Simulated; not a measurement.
CdTe: the change of energy above lowest point with volume scale

All results are calculated. Free energy against uniform scaling of the volume at fixed shape and fractions; periodic cell, basis, potentials, k mesh and filling as listed.

The cell before it is scaled or strained (space group Cmc2_1, No. 36):
```
CdTe
1.0
      2.3605    -4.0362     0.0000
      2.3605     4.0362     0.0000
      0.0000     0.0000     7.6369
Cd Te
2 2
Direct
  0.84847 0.15153 0.99983
  0.15153 0.84847 0.49983
  0.18219 0.81781 0.87517
  0.81781 0.18219 0.37517
```

Settings of every row: functional PBEsol; dispersion none; potentials PAW; wave cutoff 500 eV; density cutoff 2000 eV; k mesh 6x6x4; k shift 0x0x0; occupations fixed; smearing width 0 eV; spin none.

Limits: coarse k mesh, up to 40 meV an atom off; no spin-orbit coupling, which can matter with elements this heavy; the cell comes from a prototype or a list of computed structures and needn't be the stable phase.

```csv
row,volume scale,V (Å³/atom),energy above lowest point (meV/atom)
1,0.9,32.742,7
2,0.925,33.652,0.1
3,0.95,34.561,0
4,0.975,35.471,5.7
5,1,36.38,16.4
6,1.025,37.29,?
7,1.05,38.199,49.8
8,1.075,39.109,71.5
9,1.1,40.018,95.8
```

Question: what energy above lowest point should row 6 give?

Worked fit of energy above lowest point. Take u = (V_r/V)^(2/3) − 1 with V_r = 35.925 Å³ an atom, which is twice the finite (Eulerian) strain; such expansions in the strain, on which the Birch-Murnaghan equation of state is built, carry the rest volume and the bulk modulus. The shown rows have u = 0.0638, 0.04454, 0.02614, 0.00851, -0.00836, -0.04009, -0.05504, -0.0694. Least squares give energy above lowest point = 10.45 − 633.4 × u + 8845 × u² + 3639 × u³ meV/atom; a parabola predicts inner rows, each left out in turn, worse (root mean square 0.25 against 0.032 meV/atom). All shown rows lie on it to the printed digit. Its lowest point lies at u = 0.0350, or V = 34.12 Å³ an atom, and the curvature there gives the bulk modulus at fixed shape and fractions, B = (4/9)(1 + u)² E″(u)/V = 41.3 GPa. Letting shape and atoms relax would as a rule lower it, by much in layered, chain or molecular crystals. The withheld row has u = -0.02455, so the fit gives 10.45 − 633.4 × (-0.02455) + 8845 × (-0.02455)² + 3639 × (-0.02455)³ = 31.3 meV/atom.

The calculation gave 31.3 meV/atom. The fit meets it to the printed digit.

Cost: 9 timed runs behind this (inputs of 4 atoms) took 16 to 17 s of wall time each (median 16 s), on one thread of Arm Neoverse V1. The hosts were shared, and the program was a development build.
